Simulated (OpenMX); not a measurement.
## InSe: equation of state with LDA

The system is InSe.

```
In Se
1.0
     4.05000    0.00000    0.00000
    -2.02500    3.50740    0.00000
     0.00000    0.00000   16.93000
In Se
4 4
Cartesian
  2.0250 1.1691 14.2720
  0.0000 2.3383 5.8070
  2.0250 1.1691 11.1230
  0.0000 2.3383 2.6580
  2.0250 1.1691 6.7381
  0.0000 2.3383 15.2031
  2.0250 1.1691 1.7269
  0.0000 2.3383 10.1919
```

- Program: OpenMX 3.8.5
- Task: equation of state
- Functional: LDA
- Potentials or basis: OpenMX 2013 LDA set, In7.0-s3p2d2, Se7.0-s3p2d2, fixed grid of 48 × 48 × 225 points
- k mesh: 9 × 9 × 3
- Occupations: fermi-dirac, width 0.05 eV
- Spin: no spin polarisation
- Mixing scheme: rmm-diisk
- SCF threshold: 1e-08 Ha
- Solver: band
- Grid points, held for all volumes: 48 × 48 × 225

```json
{"Equilibrium volume": "33.32 Å³/atom (rough: see the caveat)", "Bulk modulus at fixed shape and positions": "41 GPa (rough)"}
```

Energy against volume, from the lowest point:
```csv
volume (Å³/atom),energy (meV/atom)
28.258,123.56
28.859,90.08
29.460,62.49
30.061,40.17
30.663,22.60
31.264,9.37
31.865,0.00
```

Caveat: the basis has few d functions beyond the semicore shells, which can make volumes several per cent too large; the minimum lies near or beyond the end of the volumes run; volumes in these bases differ from converged ones by about 1 %, for some elements by several; the cell was scaled at fixed shape and fractional positions, which overstates the stiffness of a crystal with free parameters, most of all of layers and chains; the basis of atomic orbitals isn't converged, which shifts pressures, moduli and gaps.
